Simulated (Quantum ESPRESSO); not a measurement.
**CdCl2 under changes of volume**

One of the cells (24.903 Å³/atom); the others are scaled copies at fixed shape and fractional positions:

```
CELL_PARAMETERS angstrom
1.92500 1.11140 5.82000
-1.92500 1.11140 5.82000
0.00000 -2.22280 5.82000
ATOMIC_POSITIONS crystal
Cd 0.00000 0.00000 0.00000
Cl 0.75000 0.75000 0.75000
Cl 0.25000 0.25000 0.25000
```

- Program: Quantum ESPRESSO 7.5
- Functional: LDA
- Potentials or basis: GBRV 1.5 LDA
- Cutoff: 612 eV
- Density cutoff: 4898 eV
- k mesh: 8 × 8 × 8
- Occupations: fermi-dirac, width 0.05 eV
- Spin: no spin polarisation

| volume (Å³/atom) | energy over the lowest point (meV/atom) | pressure (GPa) | gap on the mesh (eV) |
| --- | --- | --- | --- |
| 23.409 | 0.00 | -0.2 | 3.28 |
| 23.907 | 2.34 | -1.4 | 3.20 |
| 24.405 | 8.17 | -2.4 | 3.13 |
| 24.903 | ? | ? | ? |
| 25.401 | 28.76 | -4.2 | 2.99 |
| 25.899 | 42.82 | -4.9 | 2.92 |
| 26.397 | 59.00 | -5.5 | 2.86 |

**Question.** What does the run at 24.903 Å³/atom give?

**Answer.** Energy over the lowest point 17.10 meV/atom; pressure -3.4 GPa; gap on the mesh 3.06 eV.

Worked out: A Birch-Murnaghan fit of order 3 (a polynomial in V^(-2/3)) to the other rows has its minimum at 23.35 Å³/atom, just outside them, with B0 = V·E''(V) = 61 GPa and B' = 4.9 at fixed shape and positions, which overstates the stiffness. It gives 17.10 meV/atom at 24.903 Å³/atom, against the run's 17.10, and -dE/dV = -3.3 GPa, against -3.4. A straight line through the other rows of the gap, of slope -3.5 eV per unit of ln V, gives 3.06 eV, against the run's 3.06.

Energies are extrapolated to zero smearing.

A mesh can miss the band edges. Spin-orbit coupling on Cd is left out.

Time and hardware: 7 timed runs behind this (LDA single point; inputs of 3 atoms) took 53 to 71 s of wall time each (median 70 s), on 2 MPI ranks of Arm Neoverse V2. Launch command: `OMP_NUM_THREADS=1 mpirun -n 2 pw.x -nk 2 -in pw.in > pw.out`. The hosts were shared with other jobs, which can slow a run.
